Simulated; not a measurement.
# ZrB12: a trial structure relaxed, part 2 of 2

Where does ZrB12 go from the start given, structure reported for this formula (Fm-3m, No. 225)?

DFT PBE, scalar-relativistic, plane waves, PAW. The steps go on from the part before.

## 4. Changed: dispersion d3bj

Contents of input.yaml:

```yaml
crystal:
  lattice:
    - [0.0, 3.70375, 3.70375]
    - [3.70375, 0.0, 3.70375]
    - [3.70375, 3.70375, 0.0]
  atoms:
    - { symbol: Zr, position: [0.0, 0.0, 0.0] }
    - { symbol: B, position: [0.83962, 0.5, 0.5] }
    - { symbol: B, position: [0.83962, 0.5, 0.16038] }
    - { symbol: B, position: [0.5, 0.83962, 0.16038] }
    - { symbol: B, position: [0.5, 0.83962, 0.5] }
    - { symbol: B, position: [0.16038, 0.5, 0.5] }
    - { symbol: B, position: [0.5, 0.16038, 0.5] }
    - { symbol: B, position: [0.5, 0.16038, 0.83962] }
    - { symbol: B, position: [0.16038, 0.5, 0.83962] }
    - { symbol: B, position: [0.16038, 0.83962, 0.5] }
    - { symbol: B, position: [0.5, 0.5, 0.83962] }
    - { symbol: B, position: [0.5, 0.5, 0.16038] }
    - { symbol: B, position: [0.83962, 0.16038, 0.5] }
basis:
  ecutwfc: 420
kpoints:
  mp_grid: { grid: [10, 10, 10] }
hamiltonian:
  xc: pbe
  dispersion: d3bj
scf:
  occupations: { method: gaussian, width: 0.1 }
output:
  forces: true
  eigenvalues: true
  stress: true
relax:
  adjacent_minimum: "off"
  f_tol: 0.01
  max_steps: 80
  cell: { stress_tol: 0.05 }
```

The run is started by

```
dft run input.yaml --threads 1 --pin off --max-ram 2560MiB --backend cpu --events-out ev --progress --plain --runs-dir out
```

The program printed:

```text
Warning: RAYON_NUM_THREADS=1 ignored (pool sized by the plan → 1); use --threads N
Engine: dft, x86_64-unknown-linux-gnu
Pseudopotentials: kind: paw
Pseudopotential: Zr, paw, valence charge 12, recommended cutoff 420 eV (normal), Zr.paw
Pseudopotential: B, paw, valence charge 3, recommended cutoff 420 eV (normal), B.paw
Functional definition: PBE
  parameter kappa = 0.804
  parameter beta = 0.06672455060314922
  exchange = pbe_x(kappa = kappa, mu = beta*pi^2/3)
  correlation = pbe_c(beta = beta)
Crystal: 13 atoms, lattice volume = 101.614 Å³
Basis set: ecut = 420 eV, 1989 PW (Γ), exchange–correlation on 72×72×72 points (8 copies of the dense FFT grid, shifted against one another)
Bands: 37, of which v1, the nominal top of the filled ones, is band 24 counted from 1 (23 counted from 0)
Symmetry: 48 space group operations
Space group: Fm-3m (ITA 225), of the structure as read, at distance tolerance 4.7e-5 Å
k-points: 47 of 1000
Non-local potential: Zr, projectors of the file, l = 0: 3, l = 1: 2, l = 2: 2, l = 3: 2
Non-local potential: B, projectors of the file, l = 0: 2, l = 1: 2, l = 2: 1
PAW form: soft (Blöchl's): semilocal exchange-correlation on the pseudo side does not see the compensation charge
PAW one-centre angular grid: Zr, 590 points (default); XC on 64 Gauss nodes
PAW one-centre angular grid: B, 110 points (default); XC on 64 Gauss nodes
Initial density: superposition of atomic densities (neutral atoms: chi_scale 0, normalization atom), corrected by the library's trained network
Initial wavefunctions: pseudopotential atomic-orbital guess
Functional: x = pbe(κ = 0.804, μ = 0.2195149727645171), c = pbe(β = 0.06672455060314922)
SCF iter   1: F=—  HF=-6060.954886 eV  |F-HF|=—  |Δ(HF+E_count)|=         —  Δρ=3.69e-3  dr2=1.47e-2  ethr=1.77e-3  ⟨swp⟩=5.7  Hψ=7789  notcnv=0  defer=78
preconditioner: auto → Kerker (q_TF=auto, 2.408 Å⁻¹)  [metal: Δε(μ)=0.035 eV  Ē_g=10.447 eV  σ=0.100 eV  W_gap=0.19  n_scr=26 (ndim 8)  ℏωp=23.3 eV  f_vac=0.000  D(μ)=1.93/eV (n_scr^D=14)]
SCF iter   2: F=—  HF=-6060.953522 eV  |F-HF|=—  |Δ(HF+E_count)|=   1.36e-3  Δρ=2.11e-3  dr2=4.11e-3  ethr=3.06e-5  ⟨swp⟩=1.0  Hψ=2115  notcnv=0  defer=89
SCF iter   3: F=—  HF=-6060.953139 eV  |F-HF|=—  |Δ(HF+E_count)|=   3.83e-4  Δρ=3.12e-4  dr2=1.04e-4  ethr=8.56e-6  ⟨swp⟩=2.7  Hψ=2301  notcnv=0  defer=89
SCF iter   4: F=—  HF=-6060.953123 eV  |F-HF|=—  |Δ(HF+E_count)|=   1.53e-5  Δρ=6.48e-5  dr2=8.22e-6  ethr=2.16e-7  ⟨swp⟩=2.3  Hψ=2520  notcnv=0  defer=89
SCF iter   5: F=—  HF=-6060.953140 eV  |F-HF|=—  |Δ(HF+E_count)|=   1.62e-5  Δρ=2.51e-5  dr2=8.71e-7  ethr=1.71e-8  ⟨swp⟩=2.8  Hψ=2378  notcnv=0  defer=89
SCF iter   6: F=-6060.953140 eV  HF=-6060.953140 eV  |F-HF|=2.91e-8  |Δ(HF+E_count)|=   6.30e-7  Δρ=4.92e-6  dr2=3.31e-8  ethr=2.08e-10  ⟨swp⟩=10.0  Hψ=8052  notcnv=0
SCF 1 converged in 6 iterations: F = -6060.953140 eV  dr2 = 3.31e-8
relax step   1: F+E_penalty+E_count = -6060.95314025 eV  Δ(F+E_penalty+E_count) = +0.000e0 eV  max|allowed force component| = 7.832e-2 eV/Å  Δτ_max = 0.0000 Å  P = -5.921 GPa  Ω = 101.614 Å³  (6 SCF iters, dr2 threshold 1.00e-7 eV, accepted)
Crystal: 13 atoms, lattice volume = 99.982 Å³
Basis set: ecut = 420 eV, 1917 PW (Γ), exchange–correlation on 72×72×72 points (8 copies of the dense FFT grid, shifted against one another)
Initial density: handed on by an earlier stage of this run
Initial wavefunctions: those handed on with the density
iter 1 solved again at ethr=2.59e-5 eV; its pass at ethr=3.10e-3 eV (dr2=1.24e-2 eV) is discarded
SCF iter   1: F=—  HF=-6061.001108 eV  |F-HF|=—  |Δ(HF+E_count)|=         —  Δρ=2.52e-3  dr2=1.18e-2  ethr=2.59e-5  ⟨swp⟩=1.0  Hψ=6643  notcnv=0
preconditioner: auto → Kerker (q_TF=auto, 2.414 Å⁻¹)  [metal: Δε(μ)=0.044 eV  Ē_g=10.614 eV  σ=0.100 eV  W_gap=0.24  n_scr=26 (ndim 8)  ℏωp=23.5 eV  f_vac=0.000  D(μ)=1.89/eV (n_scr^D=14)]
SCF iter   2: F=—  HF=-6060.998699 eV  |F-HF|=—  |Δ(HF+E_count)|=   2.41e-3  Δρ=1.33e-3  dr2=2.88e-3  ethr=2.46e-5  ⟨swp⟩=1.0  Hψ=1739  notcnv=0
SCF iter   3: F=—  HF=-6060.997992 eV  |F-HF|=—  |Δ(HF+E_count)|=   7.06e-4  Δρ=3.22e-4  dr2=1.60e-4  ethr=5.99e-6  ⟨swp⟩=2.0  Hψ=2517  notcnv=0
SCF iter   4: F=—  HF=-6060.998014 eV  |F-HF|=—  |Δ(HF+E_count)|=   2.14e-5  Δρ=7.43e-5  dr2=7.81e-6  ethr=3.32e-7  ⟨swp⟩=2.9  Hψ=3031  notcnv=0
SCF iter   5: F=-6060.998020 eV  HF=-6060.998019 eV  |F-HF|=2.06e-7  |Δ(HF+E_count)|=   5.58e-6  Δρ=1.82e-5  dr2=5.74e-7  ethr=2.71e-9  ⟨swp⟩=6.3  Hψ=7716  notcnv=0
SCF 2 converged in 5 iterations: F = -6060.998020 eV  dr2 = 5.74e-7
relax step   2: F+E_penalty+E_count = -6060.99801965 eV  Δ(F+E_penalty+E_count) = -4.488e-2 eV  max|allowed force component| = 8.164e-2 eV/Å  Δτ_max = 0.0002 Å  P = -2.211 GPa  Ω = 99.982 Å³  energy of the carried Pulay correction = +3.475e-3 eV  (5 SCF iters, dr2 threshold 1.30e-6 eV, accepted)
Crystal: 13 atoms, lattice volume = 99.041 Å³
iter 1 solved again at ethr=1.28e-5 eV; its pass at ethr=3.10e-3 eV (dr2=6.16e-3 eV) is discarded
SCF iter   1: F=—  HF=-6061.009596 eV  |F-HF|=—  |Δ(HF+E_count)|=         —  Δρ=1.67e-3  dr2=5.96e-3  ethr=1.28e-5  ⟨swp⟩=2.0  Hψ=6347  notcnv=0
preconditioner: auto → Kerker (q_TF=auto, 2.418 Å⁻¹)  [metal: Δε(μ)=0.062 eV  Ē_g=10.689 eV  σ=0.100 eV  W_gap=0.33  n_scr=14 (ndim 8)  ℏωp=23.6 eV  f_vac=0.000  D(μ)=1.84/eV (n_scr^D=14)]
SCF iter   2: F=—  HF=-6061.008408 eV  |F-HF|=—  |Δ(HF+E_count)|=   1.19e-3  Δρ=9.20e-4  dr2=1.68e-3  ethr=1.24e-5  ⟨swp⟩=1.0  Hψ=1739  notcnv=0
SCF iter   3: F=—  HF=-6061.007940 eV  |F-HF|=—  |Δ(HF+E_count)|=   4.68e-4  Δρ=1.91e-4  dr2=6.61e-5  ethr=3.50e-6  ⟨swp⟩=2.7  Hψ=2581  notcnv=0
SCF iter   4: F=—  HF=-6061.007951 eV  |F-HF|=—  |Δ(HF+E_count)|=   1.15e-5  Δρ=5.47e-5  dr2=4.06e-6  ethr=1.38e-7  ⟨swp⟩=2.2  Hψ=2601  notcnv=0
SCF iter   5: F=-6061.007954 eV  HF=-6061.007954 eV  |F-HF|=8.13e-8  |Δ(HF+E_count)|=   2.68e-6  Δρ=1.12e-5  dr2=2.16e-7  ethr=2.71e-9  ⟨swp⟩=6.6  Hψ=7851  notcnv=0
SCF 3 converged in 5 iterations: F = -6061.007954 eV  dr2 = 2.16e-7
relax step   3: F+E_penalty+E_count = -6061.00795423 eV  Δ(F+E_penalty+E_count) = -9.935e-3 eV  max|allowed force component| = 8.799e-3 eV/Å  Δτ_max = 0.0020 Å  P = +0.073 GPa  Ω = 99.041 Å³  energy of the carried Pulay correction = +5.505e-3 eV  (5 SCF iters, dr2 threshold 1.30e-6 eV, accepted)
Crystal: 13 atoms, lattice volume = 99.071 Å³
iter 1 solved again at ethr=3.26e-8 eV; its pass at ethr=3.10e-3 eV (dr2=1.56e-5 eV) is discarded
SCF iter   1: F=—  HF=-6061.007906 eV  |F-HF|=—  |Δ(HF+E_count)|=         —  Δρ=1.14e-4  dr2=1.56e-5  ethr=3.26e-8  ⟨swp⟩=1.1  Hψ=5854  notcnv=0
preconditioner: auto → Kerker (q_TF=auto, 2.418 Å⁻¹)  [metal: Δε(μ)=0.058 eV  Ē_g=10.675 eV  σ=0.100 eV  W_gap=0.32  n_scr=14 (ndim 8)  ℏωp=23.6 eV  f_vac=0.000  D(μ)=1.85/eV (n_scr^D=14)]
SCF iter   2: F=—  HF=-6061.007918 eV  |F-HF|=—  |Δ(HF+E_count)|=   1.18e-5  Δρ=6.16e-5  dr2=4.65e-6  ethr=3.25e-8  ⟨swp⟩=1.0  Hψ=1739  notcnv=0
SCF iter   3: F=—  HF=-6061.007914 eV  |F-HF|=—  |Δ(HF+E_count)|=   4.00e-6  Δρ=4.53e-6  dr2=3.08e-8  ethr=9.68e-9  ⟨swp⟩=2.0  Hψ=2381  notcnv=0
SCF iter   4: F=-6061.007914 eV  HF=-6061.007914 eV  |F-HF|=1.07e-10  |Δ(HF+E_count)|=   5.02e-9  Δρ=1.62e-6  dr2=2.40e-9  ethr=2.78e-11  ⟨swp⟩=5.2  Hψ=6531  notcnv=0
SCF 4 converged in 4 iterations: F = -6061.007914 eV  dr2 = 2.40e-9
relax step   4: F+E_penalty+E_count = -6061.00791429 eV  Δ(F+E_penalty+E_count) = +3.993e-5 eV  max|allowed force component| = 1.489e-4 eV/Å  Δτ_max = 0.0003 Å  P = +0.000 GPa  Ω = 99.071 Å³  energy of the carried Pulay correction = +5.440e-3 eV  (4 SCF iters, dr2 threshold 1.33e-8 eV, accepted)
Initial wavefunctions: pseudopotential atomic-orbital guess (no wavefunctions were taken with the density)
iter 1 solved again at ethr=6.15e-8 eV; its pass at ethr=3.10e-3 eV (dr2=2.95e-5 eV) is discarded
SCF iter   1: F=—  HF=-6061.002853 eV  |F-HF|=—  |Δ(HF+E_count)|=         —  Δρ=8.33e-5  dr2=7.58e-7  ethr=6.15e-8  ⟨swp⟩=3.0  Hψ=12765  notcnv=0
SCF iter   2: F=—  HF=-6061.002871 eV  |F-HF|=—  |Δ(HF+E_count)|=   1.76e-5  Δρ=4.51e-5  dr2=2.15e-7  ethr=1.58e-9  ⟨swp⟩=2.5  Hψ=2697  notcnv=0
SCF iter   3: F=—  HF=-6061.002872 eV  |F-HF|=—  |Δ(HF+E_count)|=   1.09e-6  Δρ=1.90e-6  dr2=1.02e-9  ethr=4.48e-10  ⟨swp⟩=2.0  Hψ=2675  notcnv=0
SCF iter   4: F=-6061.002872 eV  HF=-6061.002872 eV  |F-HF|=2.82e-11  |Δ(HF+E_count)|=   1.20e-9  Δρ=2.63e-7  dr2=8.03e-11  ethr=1.00e-12  ⟨swp⟩=6.6  Hψ=6803  notcnv=0
SCF 5 converged in 4 iterations: F = -6061.002872 eV  dr2 = 8.03e-11
relax step   5: F+E_penalty+E_count = -6061.00287175 eV  Δ(F+E_penalty+E_count) = +5.043e-3 eV  max|allowed force component| = 2.715e-4 eV/Å  Δτ_max = 0.0000 Å  P = -0.057 GPa  Ω = 99.071 Å³  stress off target by 5.67e-2 GPa  SCF on the basis re-selected at this cell (its energy is not comparable with the rows above)  (4 SCF iters)
basis re-selected at this cell: Δ(F+E_penalty+E_count) = +5.043e-3 eV, ΔP = -0.057 GPa vs the last step (what re-selecting the basis moved, of the pressure what is left beyond the Pulay correction that the steps carried, after the strain that the cell walked since its last selection, with what the two solves' SCF thresholds leave and, on support functions, any second-order correction that the steps lacked; it is no measure of the basis error at this ecutwfc). This SCF's stress stands 5.67e-2 GPa from its target on what of the cell is left free (relax.cell.stress_tol is 5.00e-2 GPa) and its largest allowed force component is 2.72e-4 eV/Å (relax.f_tol is 1.00e-2 eV/Å): not within both, so this SCF does not close the relaxation
Crystal: 13 atoms, lattice volume = 99.048 Å³
iter 1 solved again at ethr=5.48e-9 eV; its pass at ethr=3.10e-3 eV (dr2=2.63e-6 eV) is discarded
SCF iter   1: F=—  HF=-6061.002914 eV  |F-HF|=—  |Δ(HF+E_count)|=         —  Δρ=3.77e-5  dr2=2.54e-6  ethr=5.48e-9  ⟨swp⟩=1.1  Hψ=5839  notcnv=0
preconditioner: auto → Kerker (q_TF=auto, 2.418 Å⁻¹)  [metal: Δε(μ)=0.058 eV  Ē_g=10.677 eV  σ=0.100 eV  W_gap=0.32  n_scr=14 (ndim 8)  ℏωp=23.6 eV  f_vac=0.000  D(μ)=1.85/eV (n_scr^D=14)]
SCF iter   2: F=—  HF=-6061.002928 eV  |F-HF|=—  |Δ(HF+E_count)|=   1.36e-5  Δρ=1.99e-5  dr2=6.07e-7  ethr=5.28e-9  ⟨swp⟩=1.0  Hψ=1739  notcnv=0
SCF iter   3: F=—  HF=-6061.002928 eV  |F-HF|=—  |Δ(HF+E_count)|=   1.47e-7  Δρ=4.82e-6  dr2=3.45e-8  ethr=1.27e-9  ⟨swp⟩=1.9  Hψ=2431  notcnv=0
SCF iter   4: F=-6061.002928 eV  HF=-6061.002928 eV  |F-HF|=8.61e-10  |Δ(HF+E_count)|=   1.99e-9  Δρ=1.11e-6  dr2=1.75e-9  ethr=1.67e-11  ⟨swp⟩=4.0  Hψ=5108  notcnv=0
SCF 6 converged in 4 iterations: F = -6061.002928 eV  dr2 = 1.75e-9
relax step   6: F+E_penalty+E_count = -6061.00292755 eV  Δ(F+E_penalty+E_count) = -5.580e-5 eV  max|allowed force component| = 3.604e-5 eV/Å  Δτ_max = 0.0000 Å  P = +0.000 GPa  Ω = 99.048 Å³  energy of the carried Pulay correction = +5.168e-5 eV  (4 SCF iters, dr2 threshold 8.03e-9 eV, accepted)
iter 1 solved again at ethr=6.12e-8 eV; its pass at ethr=3.10e-3 eV (dr2=2.94e-5 eV) is discarded
SCF iter   1: F=—  HF=-6061.002860 eV  |F-HF|=—  |Δ(HF+E_count)|=         —  Δρ=1.32e-6  dr2=1.42e-9  ethr=6.12e-8  ⟨swp⟩=3.0  Hψ=12788  notcnv=0
eigensolver tolerance schedule: the retry pair's looser diagonalisation over-reported the residual by 20677.88 of it (diagonalisation noise at 0.69 of the residual, at the tolerance the schedule requests for it); recorded, not acted on — ethr = c·dr2/N_el stays at c = 1.0e-1
SCF iter   2: F=—  HF=-6061.002873 eV  |F-HF|=—  |Δ(HF+E_count)|=   1.30e-5  Δρ=9.31e-7  dr2=1.07e-9  ethr=2.96e-12  ⟨swp⟩=3.2  Hψ=3611  notcnv=0
SCF iter   3: F=-6061.002873 eV  HF=-6061.002873 eV  |F-HF|=1.82e-11  |Δ(HF+E_count)|=  7.98e-10  Δρ=1.96e-7  dr2=2.78e-11  ethr=1.00e-12  ⟨swp⟩=5.2  Hψ=8052  notcnv=0
SCF 7 converged in 3 iterations: F = -6061.002873 eV  dr2 = 2.78e-11
relax step   7: F+E_penalty+E_count = -6061.00287295 eV  Δ(F+E_penalty+E_count) = +5.460e-5 eV  max|allowed force component| = 4.565e-5 eV/Å  Δτ_max = 0.0000 Å  P = -0.000 GPa  Ω = 99.048 Å³  stress off target by 3.10e-4 GPa  SCF on the basis re-selected at this cell (its energy is not comparable with the rows above)  (3 SCF iters)
basis re-selected at this cell: Δ(F+E_penalty+E_count) = +5.460e-5 eV, ΔP = -0.000 GPa vs the last step (what re-selecting the basis moved, of the pressure what is left beyond the Pulay correction that the steps carried, after the strain that the cell walked since its last selection, with what the two solves' SCF thresholds leave and, on support functions, any second-order correction that the steps lacked; it is no measure of the basis error at this ecutwfc). This SCF's stress stands 3.10e-4 GPa from its target on what of the cell is left free (relax.cell.stress_tol is 5.00e-2 GPa) and its largest allowed force component is 4.56e-5 eV/Å (relax.f_tol is 1.00e-2 eV/Å): within both
SCF converged after 3 iterations
Free energy (F): -6061.002873 eV
Harris-Foulkes:  -6061.002873 eV  (|F-HF|=1.82e-11)
Internal energy: -6060.993617 eV  (E = F + TS)
E sigma→0 (E₀):  -6060.998245 eV
Entropy (-TS):   -0.009256 eV (-0.712 meV/atom)
Fermi energy:    11.875695 eV
--- Per-component energies (eV) ---
  E_band       = 51.261341
  E_kinetic    = 937.209706
  E_local      = -837.708395  (includes V_loc(G=0)·N_el)
  E_nonlocal   = 217.819980
  E_hartree    = 252.390892
  E_xc         = -554.995424
  E_vxc        = -658.764504  (∫ρ·V_xc dr)
  E_paw        = -3897.261926  (= ΣΔE_a)
  E_vpaw       = -112.077203  (= ΣTr[D̂ρ^β])
  E_aug_tail   = -0.000015  (compensation charges beyond the density's cutoff)
  E_ewald      = -2175.064829
  E_disp       = -3.383608  (pairwise vdW)
  E_smearing   = -0.009256  (= −TS)
  E_closure    = -0.000000  (closes the sum)
  Σ components = -6061.002873   (vs F -6061.002873, Δ=0.00e0)
--- Forces (eV/Å), atoms counted from 1 ---
  atom   1  Zr    -0.00000000     0.00000000     0.00000000
  atom   2  B      0.00000000     0.00004565     0.00004565
  atom   3  B     -0.00004565    -0.00000000     0.00004565
  atom   4  B     -0.00000000    -0.00004565     0.00004565
  atom   5  B      0.00004565    -0.00000000     0.00004565
  atom   6  B     -0.00000000    -0.00004565    -0.00004565
  atom   7  B     -0.00004565     0.00000000    -0.00004565
  atom   8  B      0.00000000     0.00004565    -0.00004565
  atom   9  B      0.00004565     0.00000000    -0.00004565
  atom  10  B      0.00004565    -0.00004565     0.00000000
  atom  11  B      0.00004565     0.00004565     0.00000000
  atom  12  B     -0.00004565    -0.00004565    -0.00000000
  atom  13  B     -0.00004565     0.00004565    -0.00000000
  max |Σ_I F_I| component: 2.54e-17 eV/Å
--- Stress (GPa, compression-positive) ---
       -0.000310       0.000000       0.000000
        0.000000      -0.000310      -0.000000
        0.000000      -0.000000      -0.000310
  P = ⅓ Tr σ = -0.0003 GPa (-0.003 kbar)
--- Band table (eV; the first three rows and the last of 47) ---
  k-point 0: bands = ["-37.7472", "-15.8007", "-15.8007", "-15.8007", "-3.6951", "1.6583", "1.6583", "1.6583", "2.9776", "2.9776", "2.9776", "3.5052", "4.3431", "4.3431", "4.3659", "7.0417", "7.0417", "7.0417", "10.1066", "10.1066", "10.1066", "10.7922", "10.7922", "14.6226", "14.6226", "14.6226", "14.8953", "14.8953", "14.8953", "15.5349", "15.5349", "16.5338", "17.1227", "17.1227", "17.1227", "17.7142", "17.7142"]
  k-point 1: bands = ["-37.7472", "-15.8018", "-15.8009", "-15.8009", "-3.6370", "1.2335", "1.5703", "1.5703", "2.9109", "3.0924", "3.0924", "3.8416", "4.3743", "4.3743", "4.6938", "6.9206", "7.1645", "7.1645", "9.9230", "9.9230", "10.0124", "10.6299", "10.6299", "14.3131", "14.3131", "14.5986", "14.8210", "15.2859", "15.2859", "15.5469", "15.5469", "16.7721", "16.8474", "16.8474", "17.1555", "17.8162", "18.0509"]
  k-point 2: bands = ["-37.7472", "-15.8045", "-15.8013", "-15.8013", "-3.4685", "0.4803", "1.3882", "1.3882", "2.7184", "3.3171", "3.3171", "4.5167", "4.5231", "4.5231", "5.4083", "6.6905", "7.4856", "7.4856", "9.2510", "9.2510", "9.6883", "10.5367", "10.5367", "13.8954", "13.8954", "14.5385", "14.6652", "15.0983", "15.0983", "15.8989", "15.8989", "16.6687", "16.6687", "17.2391", "17.4641", "18.0345", "18.8333"]
  k-point 46: bands = ["-37.7471", "-15.8089", "-15.8070", "-15.8048", "-2.5596", "-0.4549", "-0.1121", "0.2697", "2.9678", "3.6568", "4.0328", "4.7783", "5.9546", "6.6658", "7.1992", "7.2098", "7.3565", "8.5416", "8.6340", "9.0422", "9.0625", "9.3640", "9.4901", "9.5762", "11.6637", "13.1004", "13.7453", "15.6042", "15.8824", "16.2329", "16.5393", "17.0668", "17.1480", "17.5936", "17.6358", "18.3619", "18.9414"]
--- Relaxed structure (5 steps of the walk, 5 accepted, 2 SCFs on fresh bases) ---
  F+E_penalty+E_count = -6061.00287295 eV   max|allowed force component| = 4.565e-5 eV/Å   (the final SCF, on the basis selected at the relaxed cell)
  cell:  # Å, volume = 99.0483 Å³
    - [-2.2252445049911207e-34, 3.6723071575820745, 3.6723071575820745]
    - [3.6723071575820745, -4.263393318149357e-34, 3.6723071575820745]
    - [3.6723071575820745, 3.6723071575820745, -2.6750703172701853e-34]
  atoms:
    - { symbol: Zr, position: [2.6458372287348423e-20, 5.629440912201569e-22, -2.7021316378568608e-20] }
    - { symbol: B, position: [0.8392174435905393, 0.49999999999999994, 0.4999999999999999] }
    - { symbol: B, position: [0.8392174435905393, 0.5, 0.1607825564094606] }
    - { symbol: B, position: [0.5, 0.8392174435905393, 0.1607825564094606] }
    - { symbol: B, position: [0.49999999999999994, 0.8392174435905393, 0.4999999999999999] }
    - { symbol: B, position: [0.16078255640946065, 0.49999999999999994, 0.49999999999999994] }
    - { symbol: B, position: [0.49999999999999994, 0.16078255640946065, 0.49999999999999994] }
    - { symbol: B, position: [0.5, 0.1607825564094606, 0.8392174435905393] }
    - { symbol: B, position: [0.1607825564094606, 0.5, 0.8392174435905393] }
    - { symbol: B, position: [0.1607825564094606, 0.8392174435905393, 0.5] }
    - { symbol: B, position: [0.49999999999999994, 0.49999999999999994, 0.8392174435905393] }
    - { symbol: B, position: [0.49999999999999994, 0.49999999999999994, 0.16078255640946065] }
    - { symbol: B, position: [0.8392174435905393, 0.1607825564094606, 0.5] }
```

Wall time 2.5 min (1 thread of an x86-64 CPU, shared host); peak memory 0.49 GiB.

| run | ending | energy change | pressure (GPa) | gap (eV) | force (eV/Å) | cycles | time |
| --- | --- | --- | --- | --- | --- | --- | --- |
| step 3 | converged | 0 | 0.0 | 0.00 | 0.00 | - | 95 s |
| variant | converged | -257.3 meV/atom (offset of the dispersion model) | 0.0 | 0.00 | 0.00 | - | 2.5 min |

Changing the dispersion term moves the energy by -257.3 meV/atom, and the final volume goes from 101.33 to 99.05 Å³. The dispersion term adds attraction between atoms. Cost: 2.5 min against 95 s.

## 5. Results

The summary covers parts 1 to 2. Changes of volume or cell count from the first structure of part 1.

Formation energies count from the elements, computed with the same settings in runs not shown here.

| quantity | value |
| --- | --- |
| cell (conventional) | a = 7.401 Å, b = 7.401 Å, c = 7.401 Å, α = 90.00°, β = 90.00°, γ = 90.00° |
| space group | Fm-3m (No. 225) |
| volume | 7.79 Å³/atom |
| gap on the mesh | none (metal) |
| formation energy from the elements | -0.219 eV/atom |

The space group stayed Fm-3m, and from the first guess the volume went from 7.82 to 7.79 Å³/atom. With -0.22 eV/atom it lies under the elements, which doesn't yet make it stable against other compounds of them.
